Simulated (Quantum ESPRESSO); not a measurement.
# YVO4 (I4_1/amd) in Quantum ESPRESSO: reference runs

Aim: a first look at YVO4 with PBE, on the cell as given.

Everything below comes from runs of Quantum ESPRESSO 7.5. Logs are shortened: lines on timing, memory, paths and dates and some standing lists are left out, and cuts for length are marked.

## (1) The crystal as given

Symmetry: I4_1/amd, No. 141, tetragonal system. Conventional cell: a = 7.100 Å, b = 7.100 Å, c = 6.270 Å, α = 90.00°, β = 90.00°, γ = 90.00°. Y (site symmetry -4m2) is surrounded by 8 O at 2.29 to 2.58 Å. Around V (site symmetry -4m2) lie 4 O at 1.64 Å. O (site symmetry m) has 1 V at 1.64 Å as nearest neighbours.

## (2) Single point, PBE, collinear spin, ferromagnetic start

Input file pw.in:

```
&CONTROL
  calculation = 'scf'
  prefix = 'pwscf'
  outdir = './tmp'
  pseudo_dir = './pseudo'
  tprnfor = .true.
  tstress = .true.
  disk_io = 'nowf'
/
&SYSTEM
  ibrav = 0
  nat = 12
  ntyp = 3
  ecutwfc = 55
  ecutrho = 440
  nbnd = 65
  occupations = 'smearing'
  smearing = 'fd'
  degauss = 0.00367493
  nspin = 2
  starting_magnetization(1) = 0
  starting_magnetization(2) = 0.1538
  starting_magnetization(3) = 0
/
&ELECTRONS
  conv_thr = 2.4d-09
  electron_maxstep = 120
  mixing_beta = 0.3
/
ATOMIC_SPECIES
Y     88.9058 Y_pbe_v1.uspp.F.UPF
V     50.9415 v_pbe_v1.4.uspp.F.UPF
O     15.9990 O.pbe-n-kjpaw_psl.0.1.UPF
CELL_PARAMETERS angstrom
  -3.5500000000    3.5500000000    3.1350000000
   3.5500000000   -3.5500000000    3.1350000000
   3.5500000000    3.5500000000   -3.1350000000
ATOMIC_POSITIONS crystal
Y      0.7500000000    0.2500000000    0.5000000000
Y      0.0000000000    0.0000000000    0.0000000000
V      0.2500000000    0.7500000000    0.5000000000
V      0.5000000000    0.5000000000    0.0000000000
O      0.6500000000    0.8400000000    0.1900000000
O      0.5900000000    0.9000000000    0.6900000000
O      0.6500000000    0.4600000000    0.8100000000
O      0.2100000000    0.9000000000    0.3100000000
O      0.1000000000    0.7900000000    0.6900000000
O      0.1600000000    0.3500000000    0.8100000000
O      0.1000000000    0.4100000000    0.3100000000
O      0.5400000000    0.3500000000    0.1900000000
K_POINTS automatic
6 6 6 0 0 0
```

Potentials or basis: SSSP 1.3 efficiency PBE.

The run is started by

```sh
$ OMP_NUM_THREADS=1 mpirun -n 2 pw.x -nk 2 -in pw.in > pw.out
```

pw.out:

```text
This program is part of the open-source Quantum ESPRESSO suite
     for quantum simulation of materials; please cite
         "P. Giannozzi et al., J. Phys.:Condens. Matter 21 395502 (2009);
         "P. Giannozzi et al., J. Phys.:Condens. Matter 29 465901 (2017);
         "P. Giannozzi et al., J. Chem. Phys. 152 154105 (2020);
     in publications or presentations arising from this work. More details at

     file O.pbe-n-kjpaw_psl.0.1.UPF: wavefunction(s)  2P renormalized
     Message from routine setup:
     using ibrav=0 with symmetry is DISCOURAGED, use correct ibrav instead

     K-points division:     npool     =       2
     Subspace diagonalization in iterative solution of the eigenvalue problem:
     a serial algorithm will be used

     G-vector sticks info
     --------------------
     sticks:   dense  smooth     PW     G-vecs:    dense   smooth      PW
     Sum        3945    1967    607               166451    58759   10191

     Using Slab Decomposition

     bravais-lattice index     =            0
     lattice parameter (alat)  =      11.1851  a.u.
     unit-cell volume          =    1066.4754 (a.u.)^3
     number of atoms/cell      =           12
     number of atomic types    =            3
     number of electrons       =        96.00
     number of Kohn-Sham states=           65
     kinetic-energy cutoff     =      55.0000  Ry
     charge density cutoff     =     440.0000  Ry
     scf convergence threshold =      2.4E-09
     mixing beta               =       0.3000
     number of iterations used =            8  plain     mixing
     Exchange-correlation= SLA  PW   PBX  PBC
                           (   1   4   3   4   0   0   0)

     celldm(1)=  11.185076  celldm(2)=   0.000000  celldm(3)=   0.000000
     celldm(4)=   0.000000  celldm(5)=   0.000000  celldm(6)=   0.000000

     crystal axes: (cart. coord. in units of alat)
               a(1) = (  -0.599775   0.599775   0.529660 )
               a(2) = (   0.599775  -0.599775   0.529660 )
               a(3) = (   0.599775   0.599775  -0.529660 )

     reciprocal axes: (cart. coord. in units 2 pi/alat)
               b(1) = (  0.000000  0.833646  0.944001 )
               b(2) = (  0.833646  0.000000  0.944001 )
               b(3) = (  0.833646  0.833646  0.000000 )

     PseudoPot. # 1 for Y  read from file:
     Y_pbe_v1.uspp.F.UPF
     Pseudo is Ultrasoft + core correction, Zval = 11.0
     Generated by new atomic code, or converted to UPF format
     Using radial grid of  885 points,  6 beta functions with:
                l(1) =   0
                l(2) =   0
                l(3) =   1
                l(4) =   1
                l(5) =   2
                l(6) =   2
[... 658 lines left out ...]
     5.5928   5.5928   5.6113   5.6113   5.6138   5.6138   5.9067   5.9067
    10.9068  10.9068  11.3577  11.3577  12.3354  12.3354  12.3864  12.3864
    12.9081  12.9081  13.3170  13.3170  13.7096  13.7096  14.0005  14.0005
    14.1019

 ------ SPIN DOWN ----------

          k = 0.0000 0.0000 0.0000 (  7309 PWs)   bands (ev):

   -56.5877 -56.5870 -33.6351 -33.6141 -30.7621 -30.7613 -30.6581 -30.6581
   -30.6520 -30.6520 -13.9617 -13.9617 -13.8347 -13.7079 -13.6799 -13.6799
   -10.2306  -9.5889  -9.2597  -9.1625  -9.1625  -9.1236  -8.8837  -8.8837
     2.4281   2.6498   2.6945   2.8556   2.8556   3.2190   3.5296   3.5769
     3.7898   3.7898   4.0578   4.1801   4.1801   4.2914   4.3621   5.3629
     5.3663   5.3663   6.0477   6.0477   6.1399   6.2351   6.2351   6.6942
     9.9003  10.9279  11.0227  11.1098  11.7993  12.2915  12.2915  12.7000
    12.7000  12.7207  12.9636  13.7714  13.9571  13.9571  13.9842  14.1521
    14.1827
[... 99 lines left out ...]
   -56.5874 -56.5872 -33.6282 -33.6227 -30.7603 -30.7600 -30.6568 -30.6567
   -30.6532 -30.6531 -13.9875 -13.9292 -13.8538 -13.7907 -13.7002 -13.6502
    -9.6017  -9.5589  -9.4389  -9.2577  -9.2416  -9.1239  -9.0597  -8.9585
     2.4959   2.7205   2.8893   2.9876   3.1793   3.3017   3.4230   3.5987
     3.6208   3.8608   3.9995   4.3370   4.4602   4.4956   4.7032   4.9083
     5.2025   5.3121   5.5296   5.5422   5.9779   6.0431   6.1433   6.3541
    10.6923  10.7963  11.0936  11.1488  11.8564  11.8592  12.1660  12.4847
    12.6579  12.9540  13.5176  13.6462  13.6547  13.7797  13.9972  14.0886
    14.4837

          k = 0.1389-0.1389 0.3147 (  7349 PWs)   bands (ev):

   -56.5876 -56.5871 -33.6334 -33.6174 -30.7602 -30.7601 -30.6578 -30.6578
   -30.6523 -30.6522 -13.9838 -13.9544 -13.8219 -13.7883 -13.6951 -13.6469
    -9.9354  -9.5883  -9.3016  -9.2697  -9.1450  -9.1188  -8.9563  -8.9254
     2.6353   2.6896   2.7768   3.0106   3.1956   3.2470   3.4213   3.4247
     3.6898   3.9260   4.0081   4.1601   4.2694   4.4194   4.5071   5.0311
     5.2281   5.2382   5.5983   5.6406   5.9556   6.3115   6.3232   6.5683
    10.4576  10.7704  10.8861  11.1107  12.1270  12.2928  12.3465  12.3607
    12.8327  12.8830  13.6236  13.6986  13.7998  13.8247  13.9084  13.9607
    14.3129
[... 219 lines left out ...]
   -56.5873 -56.5873 -33.6246 -33.6246 -30.7616 -30.7616 -30.6589 -30.6589
   -30.6512 -30.6512 -13.9825 -13.9825 -13.7773 -13.7773 -13.6629 -13.6629
    -9.8744  -9.8744  -9.2254  -9.2254  -9.1197  -9.1197  -8.9288  -8.9288
     2.7077   2.7077   2.8242   2.8242   3.0576   3.0576   3.8157   3.8157
     3.8708   3.8708   4.0510   4.0510   4.5249   4.5249   4.6801   4.6801
     5.5928   5.5928   5.6113   5.6113   5.6138   5.6138   5.9067   5.9067
    10.9067  10.9067  11.3577  11.3577  12.3353  12.3353  12.3863  12.3863
    12.9080  12.9081  13.3170  13.3170  13.7096  13.7096  14.0005  14.0005
    14.1019

     the Fermi energy is     8.3227 ev

!    total energy              =    -799.91786028 Ry
     estimated scf accuracy    <          9.5E-10 Ry
     smearing contrib. (-TS)   =      -0.00000000 Ry
     internal energy E=F+TS    =    -799.91786028 Ry

     The total energy is F=E-TS. E is the sum of the following terms:
     one-electron contribution =    -330.82101584 Ry
     hartree contribution      =     209.73909120 Ry
     xc contribution           =    -143.14541035 Ry
     ewald contribution        =    -459.55455435 Ry
     one-center paw contrib.   =     -76.13597093 Ry

     total magnetization       =     0.00 Bohr mag/cell
     absolute magnetization    =     0.00 Bohr mag/cell

     convergence has been achieved in  15 iterations

     negative rho (up, down):  4.605E-02 4.605E-02

     Forces acting on atoms (cartesian axes, Ry/au):

     atom    1 type  1   force =     0.00000000    0.00000000    0.00000000
     atom    2 type  1   force =    -0.00000000   -0.00000000   -0.00000000
     atom    3 type  2   force =     0.00000000    0.00000000   -0.00000000
     atom    4 type  2   force =    -0.00000000    0.00000000    0.00000000
     atom    5 type  3   force =     0.08921388    0.00000000    0.10677026
     atom    6 type  3   force =     0.00000000    0.08921388    0.10677026
     atom    7 type  3   force =    -0.08921388   -0.00000000    0.10677026
     atom    8 type  3   force =     0.00000000   -0.08921388    0.10677026
     atom    9 type  3   force =     0.08921388    0.00000000   -0.10677026
     atom   10 type  3   force =    -0.00000000   -0.08921388   -0.10677026
     atom   11 type  3   force =    -0.08921388   -0.00000000   -0.10677026
     atom   12 type  3   force =     0.00000000    0.08921388   -0.10677026

     Total force =     0.393538     Total SCF correction =     0.000031

     Computing stress (Cartesian axis) and pressure

     negative rho (up, down):  4.605E-02 4.605E-02
          total   stress  (Ry/bohr**3)                   (kbar)     P=      130.09
   0.00079960   0.00000000   0.00000000          117.62        0.00        0.00
   0.00000000   0.00079960   0.00000000            0.00      117.62        0.00
   0.00000000   0.00000000   0.00105379            0.00        0.00      155.02

=------------------------------------------------------------------------------=
   JOB DONE.
=------------------------------------------------------------------------------=
```

Wall time 10 min (2 MPI ranks of Intel Xeon Platinum 8488C (Sapphire Rapids), shared host); peak memory 1.3 GiB.

What came out:

```
Free energy                                           : -10883.4369 eV
Pressure                                              : 13.0 GPa
Largest force                                         : 3.577 eV/Å
Band gap on the k mesh                                : 3.21 eV, direct
Net moment                                            : 0.00 μB per cell
Absolute moment                                       : 0.00 μB per cell
Valence electrons inside the program's atomic spheres : Y 7.28; V 8.64; O 4.58
```

Forces in eV/Å, atoms in the order of the input:
```
Y    0.000  0.000  0.000
Y    0.000  0.000  0.000
V    0.000  0.000  0.000
V    0.000  0.000  0.000
O    2.294  0.000  2.745
O    0.000  2.294  2.745
O   -2.294  0.000  2.745
O    0.000 -2.294  2.745
O    2.294  0.000 -2.745
O    0.000 -2.294 -2.745
O   -2.294  0.000 -2.745
O    0.000  2.294 -2.745
```

Stress tensor (GPa, compression positive):
```
11.76  0.00  0.00
 0.00 11.76  0.00
 0.00  0.00 15.50
```

Caveat: forces of over 1 eV/Å show positions far from the minimum, so gaps and moduli don't describe the material at rest. A hybrid or GW would open this gap; PBE tends to underestimate it.
